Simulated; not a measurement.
**In2Au: the effect of functional**

In2Au:

```xyz
3
Lattice="0.0000 3.2725 3.2725 3.2725 0.0000 3.2725 3.2725 3.2725 0.0000" Properties=species:S:1:pos:R:3 pbc="T T T"
Au    0.0000    0.0000    0.0000
In    4.9088    4.9088    4.9088
In    1.6363    1.6363    1.6363
```

The cell isn't the ideal one: volume scaled by 1.02.

Alike in all runs:

* Program: an electronic-structure code
* Task: single point
* Potentials or basis: all-electron LAPW, scalar-relativistic
* Cutoff: 236 eV (chosen from the basis error)
* Basis error allowed: 0.002 eV/atom
* k mesh: 7 × 7 × 7
* Occupations: fermi-dirac, width 0.05 eV
* Spin: no spin polarisation

| functional | pressure (GPa) |
| --- | --- |
| LDA | -2.0 |
| PBEsol | ? |
| r2SCAN | 1.1 |

Q: What does the run with functional PBEsol give?

A: Pressure 0.2 GPa.

Time and hardware: 3 timed runs behind this (inputs of 3 atoms) took 7.5 to 9.7 s of wall time each, on 2 threads of Arm Neoverse V2. The hosts were shared, so the times are rough. The program was a development build.
